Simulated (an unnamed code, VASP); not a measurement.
**One calculation of InAs, two programs**

The input INCAR:

```
PREC = Accurate ; ENCUT = 520
EDIFF = 1E-7 ; ISMEAR = -1
SIGMA = 0.05 ; LREAL = False
LASPH = True ; NELM = 60
ALGO = Normal ; ISIF = 2
LWAVE = False ; LCHARG = False
GGA = PE ; NBANDS = 16
```

File KPOINTS:

```
Automatic mesh
0
Gamma
  8 8 8
```

File POSCAR:

```
InAs
1.0
    0.0000000000      2.8773040000      2.8773040000
    2.8773040000      0.0000000000      2.8773040000
    2.8773040000      2.8773040000      0.0000000000
In As
1 1
Direct
    0.5092550000      0.5068490000      0.4911690000
    0.0144310000      0.0004410000     -0.0032080000
```

input.yaml

```yaml
crystal:
  lattice:
    - [0.0, 2.877304, 2.877304]
    - [2.877304, 0.0, 2.877304]
    - [2.877304, 2.877304, 0.0]
  atoms:
    - { symbol: In, position: [0.509255, 0.506849, 0.491169] }
    - { symbol: As, position: [0.014431, 0.000441, -0.003208] }
hamiltonian:
  xc: pbe
  pseudopotentials: { kind: paw }
kpoints:
  mp_grid: { grid: [8, 8, 8] }
scf:
  occupations: { method: fermi_dirac, width: 0.05 }
output:
  forces: true
  stress: true
  eigenvalues: true
```

Change from the starting cell: atoms moved at random, drawn with an rms of 0.05 Å.

Alike in both runs: task single point; functional PBE; k mesh 8 × 8 × 8; occupations fermi-dirac, width 0.05 eV; no spin polarisation.

|  | VASP | unnamed code |
| --- | --- | --- |
| version | VASP 6.6.1 | unnamed code |
| potentials or method | VASP PAW PBE potentials, release 64 (In_d, As) | unnamed-code PAW |
| plane-wave cutoff (eV) | 520 | 420 |
| valence electrons in the cell | 18 | 28 |

|  | VASP | unnamed code | unnamed code less VASP |
| --- | --- | --- | --- |
| gap on the k mesh at the Fermi level (eV) | none | none | - |
| pressure (GPa) | 0.0 | 0.0 | -0.06 |
| largest component of the traceless stress (GPa) | 0.06 | 0.06 | 0.000 |
| rms of the force components (eV/Å) | 0.039 | 0.038 | -0.0006 |

Atom by atom the forces differ by 0.001 eV/Å (rms over components). A gap of «none» marks a metal or a gap that the smearing closes. The two sets of potentials don't hold the same shells in valence.

Run times:

|  | VASP | unnamed code |
| --- | --- | --- |
| wall time | not given | 6.5 s |
| run on | 1 core | 2 threads |
| processor | Intel Xeon Platinum 8175M (Skylake/Cascade Lake) | Intel Xeon 6975P-C (Granite Rapids) |
| launch command | `mpirun -np 1 vasp_std > vasp.out` | `dft run input.yaml --threads 2 --pin off --max-ram 5120MiB --backend cpu --events-out ev --progress --plain --runs-dir out` |

Each run was timed once on a shared host, so it is rough. A run may also have computed things that aren't shown. The unnamed code was a development build.
